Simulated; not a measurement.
**AlMo4S8 — electric field gradients**

The cell is a computed structure from the Materials Project (it need not be an observed phase), atoms as given.

```
Al Mo S
1.0
     3.48981    2.01484    5.61084
    -3.48981    2.01484    5.61084
     0.00000   -4.02969    5.61084
Al Mo S
1 4 8
Direct
  0.99757 0.99757 0.99757
  0.18682 0.60070 0.60070
  0.59514 0.59514 0.59514
  0.60070 0.18682 0.60070
  0.60070 0.60070 0.18682
  0.36483 0.36483 0.36483
  0.35978 0.89889 0.35978
  0.35978 0.35978 0.89889
  0.86001 0.86001 0.40012
  0.86163 0.86163 0.86163
  0.40012 0.86001 0.86001
  0.86001 0.40012 0.86001
  0.89889 0.35978 0.35978
```

Atom numbers follow the list; atoms alike are taken as one site, whose name carries the number of the first.

Level of theory: DFT, r2SCAN, plane waves and PAW (field gradients read without the response of the frozen cores, which leaves them typically 4 to 6 % off), scalar-relativistic, 500 eV cutoff, Γ-centred 6×6×6 k-points, Fermi–Dirac smearing 0.05 eV.

V_zz is the principal component of the electric field gradient with the largest magnitude, η = (V_xx − V_yy)/V_zz and C_Q = eQV_zz/h. Directions are in the Cartesian axes of the cell vectors above, for the atom listed; none is given where the gradient is under 0.02 or η is above 0.95.

```csv
site,first atom,first shell,V_zz (10²¹ V/m²),η,"direction of V_zz (x, y, z)"
Al,1,4 S at 2.29 Å,0.23,0.00,0.00 0.00 1.00
Mo2,2,6 S at 2.34–2.63 Å; also 3 Mo at 2.78–2.89 Å,1.14,0.79,0.05 0.03 1.00
Mo3,3,6 S at 2.37–2.64 Å; also 3 Mo at 2.78 Å,2.45,0.00,0.00 0.00 1.00
S6,6,3 Mo at 2.34 Å,-3.49,0.00,0.00 0.00 1.00
S7,7,3 Mo at 2.36–2.37 Å,-4.65,0.03,0.78 -0.45 -0.45
S9,9,"1 Al at 2.29 Å, 3 Mo at 2.63–2.64 Å",2.75,0.08,0.00 0.96 -0.28
S10,10,"1 Al at 2.29 Å, 3 Mo at 2.61 Å",2.77,0.00,0.00 0.00 1.00
```

An axis of threefold or higher order runs through Al, Mo3, S6 and S10, so V_zz lies along it and η is zero. At S7 V_zz stands upright on the plane through its three neighbours (within 7°). At S9 V_zz points along its shortest bond, to Al (within 2°).

The largest force is 0.4 eV/Å, so the atoms aren't at the calculated equilibrium and relaxing them would move these values. The run finds no gap above 0.1 eV (a metal, or nearly one), so the gradients can move by 10 % or more with the k-mesh. Without spin–orbit coupling (the program notes it for Mo) the gradients can shift by some per cent, and by up to a factor of two, as the program warns.

Hardware: 1 thread of AMD EPYC 9R45 (Zen 5) (x86_64; 16 cores open to the job, memory cap 3.0 GiB, no GPU), a shared host with a load of 0.4 a core. Wall time 40 s, CPU time 40 s, peak memory 1.3 GiB.
